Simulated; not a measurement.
## NbAs2

Level of theory: DFT, r²SCAN, scalar-relativistic, no spin polarisation; plane waves to 500 eV with PAW datasets, Γ-centred 10×10×4 mesh, 0.05 eV Gaussian smearing; PAW files: the program's generated set soft_2.

```cif
data_structure
_symmetry_space_group_name_H-M 'C2/m'
_symmetry_Int_Tables_number 12
_cell_length_a 9.3720
_cell_length_b 3.4173
_cell_length_c 7.8406
_cell_angle_alpha 90.000
_cell_angle_beta 119.474
_cell_angle_gamma 90.000
_cell_volume 218.61
loop_
_atom_site_label
_atom_site_type_symbol
_atom_site_symmetry_multiplicity
_atom_site_Wyckoff_symbol
_atom_site_fract_x
_atom_site_fract_y
_atom_site_fract_z
_atom_site_occupancy
Nb1 Nb 4 i 0.65730 0.50000 0.19652 1
As1 As 4 i 0.90521 0.50000 0.10500 1
As2 As 4 i 0.85940 0.00000 0.47137 1
```

The chain of runs began from a measured cell (COD), expanded in volume.

**Question.** Which orbitals carry the states at the Fermi level, and how many states are there?

**Answer.** The filled and empty bands only just touch, so this is a zero-gap or semimetallic case rather than a good metal. Within 0.1 eV of it: Nb 4d 62 %, As 4p 35 % (shares among the projected shells). The Fermi level sits on a steep edge: the density of states is 0.6, 0.1 and 0.2 states/eV per cell at −0.1, 0 and +0.1 eV.

Density of states (tetrahedra, averaged over 0.4 eV; states/eV per cell of 6 atoms; energy in eV from the Fermi level; projections on Löwdin-orthogonalised atomic orbitals, summed over sites):

```csv
E,total,As 4p,Nb 4d,As 4s,Nb 5s,Nb 4p
-5.65,3.44,2.44,0.70,0.08,0.15,0.02
-5.25,3.10,2.13,0.63,0.13,0.14,0.02
-4.85,2.64,1.81,0.55,0.14,0.09,0.02
-4.45,2.75,1.87,0.56,0.16,0.09,0.02
-4.05,2.33,1.56,0.52,0.13,0.08,0.02
-3.65,3.53,2.22,0.92,0.19,0.13,0.02
-3.25,3.45,2.02,1.11,0.17,0.09,0.02
-2.85,4.09,2.41,1.36,0.16,0.08,0.03
-2.45,5.45,3.01,2.10,0.14,0.08,0.03
-2.05,6.16,3.23,2.62,0.12,0.05,0.04
-1.65,6.37,3.25,2.82,0.09,0.05,0.04
-1.25,4.57,2.20,2.19,0.06,0.03,0.02
-0.85,3.76,1.78,1.84,0.05,0.02,0.01
-0.45,1.91,0.88,0.95,0.03,0.01,0.01
-0.05,0.42,0.15,0.25,0.01,0.00,0.00
0.35,0.88,0.25,0.58,0.03,0.00,0.00
0.75,2.56,0.52,1.84,0.12,0.01,0.00
1.15,3.30,0.85,2.13,0.17,0.03,0.00
1.55,3.53,1.04,2.02,0.29,0.03,0.01
1.95,3.89,1.03,2.25,0.42,0.04,0.01
2.35,4.74,1.12,2.87,0.52,0.04,0.01
2.75,3.14,0.90,1.79,0.28,0.03,0.00
3.15,4.88,1.37,2.94,0.31,0.06,0.00
3.55,4.47,1.71,2.25,0.24,0.06,0.00
3.95,3.56,1.60,1.55,0.16,0.04,0.00
4.35,3.38,1.75,1.28,0.09,0.03,0.00
4.75,4.44,2.31,1.68,0.09,0.05,0.00
5.15,3.73,2.06,1.24,0.06,0.06,0.00
```

Cost: the r2SCAN single point behind this (6 atoms in its input) took 1.7 min of wall time on 4 threads of Arm Neoverse V1, with a peak memory of 2.2 GiB. Command: `dft run input.yaml --threads 4 --pin off --max-ram 7168MiB --backend cpu --events-out ev --progress --plain --runs-dir out`. The host was shared, so the time is rough. The program was a development build.
